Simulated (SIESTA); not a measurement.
The system is SnS.

```
CELL_PARAMETERS angstrom
11.20000 0.00000 0.00000
0.00000 3.98700 0.00000
0.00000 0.00000 4.33400
ATOMIC_POSITIONS crystal
Sn 0.88060 0.75000 0.88020
Sn 0.61940 0.25000 0.38020
Sn 0.38060 0.75000 0.61980
Sn 0.11940 0.25000 0.11980
S 0.14920 0.75000 0.52070
S 0.35080 0.25000 0.02070
S 0.64920 0.75000 0.97930
S 0.85080 0.25000 0.47930
```

Program: SIESTA 5.4.2. Alike in all runs: task band structure; no spin polarisation; cell as given; k mesh 3 × 7 × 6; smearing fermi-dirac 0.05 eV; grid cutoff 500 Ry.

**Question.** Order these runs on this cell by their pressure, lowest first.
A. level BLYP; potentials or basis PseudoDojo 0.4 standard (PBE files), DZP (energy shift 0.003 Ry; two zetas on semicore shells); energy shift 0.003 Ry
B. level PBE; potentials or basis PseudoDojo 0.4 standard (PBE files), TZP (energy shift 0.01 Ry); energy shift 0.01 Ry
C. level LDA; potentials or basis PseudoDojo 0.4 standard (LDA files), DZP (energy shift 0.003 Ry; two zetas on semicore shells); energy shift 0.003 Ry

**Answer.** C (-1.2 GPa), B (2.5 GPa), A (8.0 GPa).

Caveats: the basis of atomic orbitals isn't converged, which shifts pressures, moduli and gaps; semicore shells carry a single zeta, which can move pressures by several GPa and volumes by a few percent (some runs); the potentials were made for another functional, which shifts forces and pressure (some runs).

Wall time of the runs with 8 atoms in the input: PBE band structure, 2 min; LDA band structure, 2.3 min; BLYP band structure, 2.4 min. They ran on one thread of AMD EPYC 7R43 (Zen 3). Each time covers all that its run computed. The hosts were shared with other jobs.
